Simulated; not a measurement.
# ErBi (Fm-3m): further runs, part 2 of 2

Earlier steps stand in the parts before.

## Step 3: Single point, PBE, collinear spin, ferromagnetic start

input.yaml

```yaml
crystal:
  lattice:
    - [0.0, 3.093, 3.093]
    - [3.093, 0.0, 3.093]
    - [3.093, 3.093, 0.0]
  atoms:
    - { symbol: Bi, position: [0.0, 0.0, 0.0] }
    - { symbol: Er, position: [0.5, 0.5, 0.5], spin: 3.0 }
hamiltonian:
  xc: pbe
  pseudopotentials: { kind: paw }
magnetization:
  spin_polarized: true
kpoints:
  mp_grid: { grid: [8, 8, 8] }
scf:
  occupations: { method: gaussian, width: 0.012 }
output:
  forces: true
  stress: true
  eigenvalues: true
  write_density: true
  write_potential: true
  elf: true
  volumetric_format: npy
```

Potentials or basis: built-in PAW.

Launch:

```
dft run input.yaml --threads 2 --pin off --max-ram 5632MiB --backend cpu --events-out ev --progress --plain --runs-dir out
```

What it wrote:

```text
Warning: where this run starts from atoms, the 4f shell of Er (site 1, from 0) starts with a moment of 2.52 μB, by Hund's first rule and in the place of the 3.00 μB that the deck gives it, the electrons of either spin spread evenly over its orbitals. The first iterations hold it so, then one of them chooses the order of the orbitals in the run's own bands; that SCF has its whole band count from the start. To start from spheres of the given moment, with no order chosen, type scf.initial_density.shell_occupations: []
Warning: RAYON_NUM_THREADS=2 ignored (pool sized by the plan → 2); use --threads N
Engine: dft, aarch64-unknown-linux-gnu
Pseudopotentials: kind: paw
Pseudopotential: Bi, paw, valence charge 15, recommended cutoff 420 eV (normal), Bi.paw
Pseudopotential: Er, paw, valence charge 22, recommended cutoff 420 eV (normal), Er.paw
Functional definition: PBE
  parameter kappa = 0.804
  parameter beta = 0.06672455060314922
  exchange = pbe_x(kappa = kappa, mu = beta*pi^2/3)
  correlation = pbe_c(beta = beta)
Crystal: 2 atoms, lattice volume = 59.179 Å³
Basis set: ecut = 420 eV, 1139 PW (Γ), exchange–correlation on 60×60×60 points (8 copies of the dense FFT grid, shifted against one another)
Bands: 24, of which v1, the nominal top of the filled ones, is band 19 counted from 1 (18 counted from 0)
Symmetry: 48 space group operations
Space group: Fm-3m (ITA 225), of the structure as read, at distance tolerance 3.9e-5 Å
Magnetic group: BNS 225.116 (UNI 1618), of the structure as read, at distance tolerance 3.9e-5 Å
k-points: 29 of 512
Non-local potential: Bi, projectors of the file, l = 0: 2, l = 1: 2, l = 2: 2, l = 3: 2
Non-local potential: Er, projectors of the file, l = 0: 3, l = 1: 2, l = 2: 2, l = 3: 3
PAW form: soft (Blöchl's): semilocal exchange-correlation on the pseudo side does not see the compensation charge
PAW one-centre angular grid: Bi, 590 points (default); XC on 64 Gauss nodes
PAW one-centre angular grid: Er, 590 points (default); XC on 64 Gauss nodes
Initial density: superposition of atomic densities (chi_scale 0.1, normalization cell, long waves kept (reshape's long-wave potential 0.00 eV rms))
Initial wavefunctions: pseudopotential atomic-orbital guess
Functional: x = pbe(κ = 0.804, μ = 0.2195149727645171), c = pbe(β = 0.06672455060314922)
SCF iter   1: F=—  HF=-24488.854918 eV  |F-HF|=—  |Δ(HF+E_count)|=         —  Δρ=3.00e-2 (↑2.32e-2 ↓3.00e-2)  dr2=2.59e0  dr2_m=1.69e-2  M=2.431 μB ∫|m|=2.431 μB  β_m=0.30  ethr=3.10e-3  ⟨swp⟩=5.4  Hψ=5766  notcnv=0
preconditioner: auto → Kerker (q_TF=auto, 2.523 Å⁻¹)  [metal: Δε(μ)=0.008 eV  Ē_g=14.187 eV  σ=0.012 eV  W_gap=0.36  n_scr=14 (ndim 8)  ℏωp=28.6 eV  f_vac=0.000  D(μ)=3.01/eV (n_scr^D=26)]
spin=Collinear: Kerker preconditioning applied to the charge; magnetization (m = ρ↑ − ρ↓) channel mixes plain (no charge-response kernel on spin).
SCF iter   2: F=—  HF=-24485.462277 eV  |F-HF|=—  |Δ(HF+E_count)|=    3.39e0  Δρ=1.62e-2 (↑1.48e-2 ↓1.62e-2)  dr2=9.82e-1  dr2_m=3.20e-3  M=2.494 μB ∫|m|=2.494 μB  β_m=0.42  ethr=3.10e-3  ⟨swp⟩=2.8  Hψ=2669  notcnv=0  defer=65
SCF iter   3: F=—  HF=-24484.879345 eV  |F-HF|=—  |Δ(HF+E_count)|=   5.83e-1  Δρ=1.03e-2 (↑8.21e-3 ↓1.03e-2)  dr2=3.53e-1  dr2_m=1.64e-3  M=2.489 μB ∫|m|=2.489 μB  β_m=0.42  ethr=2.65e-3  ⟨swp⟩=3.4  Hψ=2950  notcnv=0  defer=58
SCF iter   4: F=—  HF=-24484.619743 eV  |F-HF|=—  |Δ(HF+E_count)|=   2.60e-1  Δρ=3.65e-3 (↑2.70e-3 ↓3.65e-3)  dr2=1.59e-2  dr2_m=3.24e-4  M=2.522 μB ∫|m|=2.522 μB  β_m=0.71  ethr=9.55e-4  ⟨swp⟩=3.2  Hψ=3228  notcnv=0  defer=58
SCF iter   5: F=—  HF=-24484.665861 eV  |F-HF|=—  |Δ(HF+E_count)|=   4.61e-2  Δρ=4.37e-3 (↑7.85e-4 ↓4.37e-3)  dr2=9.06e-3  dr2_m=2.84e-3  M=2.559 μB ∫|m|=2.559 μB  β_m=0.86  ethr=4.31e-5  ⟨swp⟩=3.9  Hψ=3428  notcnv=0  defer=35
[... 44 lines left out ...]
SCF iter  18: F=—  HF=-24485.218851 eV  |F-HF|=—  |Δ(HF+E_count)|=   1.65e-2  Δρ=6.18e-4 (↑3.25e-4 ↓6.18e-4)  dr2=1.47e-4  dr2_m=3.71e-5  M=2.714 μB ∫|m|=2.715 μB  β_m=0.99  ethr=1.34e-5  ⟨swp⟩=4.2  Hψ=8079  notcnv=0  defer=103
SCF iter  19: F=—  HF=-24485.219516 eV  |F-HF|=—  |Δ(HF+E_count)|=         —  Δρ=3.95e-4 (↑8.59e-5 ↓3.95e-4)  dr2=8.16e-5  dr2_m=1.64e-5  M=2.720 μB ∫|m|=2.721 μB  ethr=3.98e-7  ⟨swp⟩=2.5  Hψ=7426  notcnv=0  defer=60
Mixer restart at iter 19: flushing history
SCF iter  20: F=—  HF=-24485.240609 eV  |F-HF|=—  |Δ(HF+E_count)|=         —  Δρ=5.13e-5 (↑1.40e-5 ↓5.13e-5)  dr2=1.15e-6  dr2_m=4.15e-7  M=2.714 μB ∫|m|=2.715 μB  β_m=0.99  ethr=5.79e-9  ⟨swp⟩=8.8  Hψ=14207  notcnv=0  defer=51
SCF iter  21: F=—  HF=-24485.240612 eV  |F-HF|=—  |Δ(HF+E_count)|=   2.73e-6  Δρ=1.64e-5 (↑1.64e-5 ↓1.62e-5)  dr2=1.39e-7  dr2_m=9.79e-8  M=2.714 μB ∫|m|=2.715 μB  β_m=1.00  ethr=3.10e-9  ⟨swp⟩=2.1  Hψ=6658  notcnv=0  defer=47
SCF iter  22: F=—  HF=-24485.240613 eV  |F-HF|=—  |Δ(HF+E_count)|=   1.01e-6  Δρ=6.20e-5 (↑2.67e-5 ↓6.20e-5)  dr2=3.89e-6  dr2_m=1.92e-7  M=2.714 μB ∫|m|=2.716 μB  β_m=0.37  ethr=3.76e-10  ⟨swp⟩=3.1  Hψ=6851  notcnv=0  defer=47  recentre
SCF iter  23: F=—  HF=-24485.240612 eV  |F-HF|=—  |Δ(HF+E_count)|=   1.06e-6  Δρ=1.36e-5 (↑4.94e-6 ↓1.36e-5)  dr2=1.22e-7  dr2_m=3.72e-8  M=2.714 μB ∫|m|=2.716 μB  β_m=0.68  ethr=3.76e-10  ⟨swp⟩=3.0  Hψ=6744  notcnv=0  defer=47
SCF iter  24: F=—  HF=-24485.240612 eV  |F-HF|=—  |Δ(HF+E_count)|=   1.92e-7  Δρ=2.40e-6 (↑2.29e-6 ↓2.40e-6)  dr2=1.45e-8  dr2_m=8.13e-10  M=2.715 μB ∫|m|=2.716 μB  β_m=0.84  ethr=3.29e-10  ⟨swp⟩=2.3  Hψ=5671  notcnv=0  defer=47
SCF iter  25: F=—  HF=-24485.240612 eV  |F-HF|=—  |Δ(HF+E_count)|=   2.86e-9  Δρ=2.10e-6 (↑5.81e-7 ↓2.10e-6)  dr2=2.51e-9  dr2_m=5.08e-10  M=2.715 μB ∫|m|=2.716 μB  β_m=0.80  ethr=3.91e-11  ⟨swp⟩=2.0  Hψ=5532  notcnv=0  defer=47
SCF iter  26: F=—  HF=-24485.240612 eV  |F-HF|=—  |Δ(HF+E_count)|=   1.52e-9  Δρ=1.43e-6 (↑2.72e-7 ↓1.43e-6)  dr2=9.60e-10  dr2_m=3.09e-10  M=2.715 μB ∫|m|=2.716 μB  β_m=0.90  ethr=6.77e-12  ⟨swp⟩=2.0  Hψ=5405  notcnv=0  defer=47
SCF iter  27: F=-24485.240612 eV  HF=-24485.240612 eV  |F-HF|=2.73e-8  |Δ(HF+E_count)|=   2.68e-9  Δρ=6.66e-6 (↑7.27e-7 ↓6.66e-6)  dr2=2.45e-8  dr2_m=6.11e-9  M=2.714 μB ∫|m|=2.716 μB  ethr=2.59e-12  ⟨swp⟩=8.3  Hψ=21896  notcnv=0
SCF 2 converged in 27 iterations: F = -24485.240612 eV  dr2 = 2.45e-8
SCF converged after 27 iterations
Magnetization: 2.7145 μB (19.8572 up, 17.1428 down)
Absolute magnetization: 2.7129 μB (∫|ρ↑−ρ↓|, with the PAW one-centre terms)
Spin contamination: 0.0346 ħ² per cell (⟨S²⟩ above its minimum at these occupations)
Per-site moments (μB) at R_I (Å): [(0.01832735293827815, 1.2758625), (2.645309504498422, 1.2758625)]
Free energy (F): -24485.240612 eV
Harris-Foulkes:  -24485.240612 eV  (|F-HF|=2.73e-8)
Internal energy: -24485.239664 eV  (E = F + TS)
E sigma→0 (E₀):  -24485.240138 eV
Entropy (-TS):   -0.000948 eV (-0.474 meV/atom)
Fermi energy:    12.154008 eV
--- Per-component energies (eV) ---
  E_band       = -57.438642
  E_kinetic    = 685.987560
  E_local      = -6095.289174  (includes V_loc(G=0)·N_el)
  E_nonlocal   = 1222.976951
  E_hartree    = 2459.061052
  E_xc         = -348.373708
  E_vxc        = -375.103111  (∫ρ·V_xc dr)
  E_paw        = -17789.086078  (= ΣΔE_a)
  E_vpaw       = -414.119272  (= ΣTr[D̂ρ^β])
  E_aug_tail   = -0.000445  (compensation charges beyond the density's cutoff)
  E_ewald      = -4620.515823
  E_smearing   = -0.000948  (= −TS)
  E_closure    = -0.000000  (closes the sum)
  Σ components = -24485.240612   (vs F -24485.240612, Δ=0.00e0)
--- Forces (eV/Å), atoms counted from 1 ---
  atom   1  Bi    -0.00000000    -0.00000000    -0.00000000
  atom   2  Er     0.00000000     0.00000000    -0.00000000
  max |Σ_I F_I| component: 6.42e-29 eV/Å
--- Stress (GPa, compression-positive) ---
        5.018204      -0.016278       0.016278
       -0.016278       5.018204      -0.016278
        0.016278      -0.016278       5.018204
  P = ⅓ Tr σ = 5.0182 GPa (50.182 kbar)
--- Band table (eV; the first three rows and the last of 130) ---
  k-point 0 ↑: bands = ["-37.4634", "-11.5072", "-11.4331", "-11.4331", "-9.5196", "-9.5196", "-9.4593", "-9.4593", "-9.4592", "1.1005", "8.8178", "8.8178", "9.0105", "9.6520", "9.7416", "9.7416", "9.8287", "13.7316", "13.7316", "13.7484", "14.1601", "14.1710", "14.1710", "15.0603"]
  k-point 1 ↑: bands = ["-37.4631", "-11.5192", "-11.4484", "-11.4451", "-9.5051", "-9.5046", "-9.4572", "-9.4570", "-9.4569", "1.2531", "8.8112", "8.8232", "9.0139", "9.6565", "9.7338", "9.7434", "9.8246", "11.9891", "12.8107", "12.8236", "14.4111", "14.4534", "14.4669", "16.1190"]
  k-point 2 ↑: bands = ["-37.4623", "-11.5478", "-11.4847", "-11.4736", "-9.4714", "-9.4697", "-9.4514", "-9.4513", "-9.4512", "1.6608", "8.7840", "8.8384", "9.0217", "9.6415", "9.7027", "9.7492", "9.8153", "10.1867", "11.8209", "11.8324", "14.5518", "14.9625", "14.9791", "17.7982"]
  k-point 64 ↓: bands = ["-36.3029", "-10.7425", "-10.7107", "-10.7026", "-9.4874", "-9.4495", "-9.4361", "-9.4334", "-9.4312", "2.3245", "9.8426", "9.9506", "10.8365", "10.9808", "11.0026", "11.0914", "11.6537", "12.1762", "12.1857", "12.2104", "14.0853", "16.6443", "16.7701", "17.1643"]
```

rho_z.tsv:

```text
# z_ang	rho[e/angstrom^3]	rho_spin[e/angstrom^3]
# format = dft-planar-average/11
# lattice	0.000000000	3.093000000	3.093000000
# lattice	3.093000000	0.000000000	3.093000000
# lattice	3.093000000	3.093000000	0.000000000
# sites	2
# site	83	0.000000000	0.000000000	0.000000000
# site	68	3.093000000	3.093000000	3.093000000
0.000000	7.470652e-1	1.490258e-3
0.145805	7.260455e-1	1.491183e-3
0.291611	6.672728e-1	1.496020e-3
0.437416	5.808725e-1	1.506955e-3
0.583222	4.802191e-1	1.556949e-3
0.729027	3.816550e-1	1.690451e-3
[... 22 lines left out ...]
4.082552	6.672728e-1	1.496020e-3
4.228357	7.260455e-1	1.491183e-3
```

v_z.tsv:

```text
# z_ang	v_es[eV]	v_tot_up[eV]	v_tot_dn[eV]
# format = dft-planar-average/11
# xc	pbe
# density_cutoff_ev	1680
# datasets	Bi=:simpson_from_first_knot:soft	Er=:simpson_from_first_knot:soft
# lattice	0.000000000	3.093000000	3.093000000
# lattice	3.093000000	0.000000000	3.093000000
# lattice	3.093000000	3.093000000	0.000000000
# sites	2
# site	83	0.000000000	0.000000000	0.000000000
# site	68	3.093000000	3.093000000	3.093000000
0.000000	1.854504e0	-8.863753e0	-8.820322e0
0.145805	2.098061e0	-8.577446e0	-8.531985e0
0.291611	2.825201e0	-7.721228e0	-7.673104e0
0.437416	3.993504e0	-6.349340e0	-6.303923e0
0.583222	5.473308e0	-4.628498e0	-4.592196e0
0.729027	7.019927e0	-2.837080e0	-2.810644e0
[... 22 lines left out ...]
4.082552	2.825201e0	-7.721228e0	-7.673104e0
4.228357	2.098061e0	-8.577446e0	-8.531985e0
```

It took 34 s on 2 threads of Arm Neoverse V2, shared host; peak memory 0.46 GiB.

What came out:

- Free energy: -24485.2406 eV
- Pressure: 5.0 GPa
- Band gap on the k mesh: none (metal or under the smearing width)
- Net moment: 2.71 μB per cell
- Absolute moment: 2.71 μB per cell
- Site moments: Bi +0.02; Er +2.65 μB

Caveat: the magnetic or orbital state may not be the lowest; spin-orbit coupling is left out, which moves the levels of the heavy elements; without U or exact exchange the f levels are misplaced, which can close gaps and shift moments and volumes.
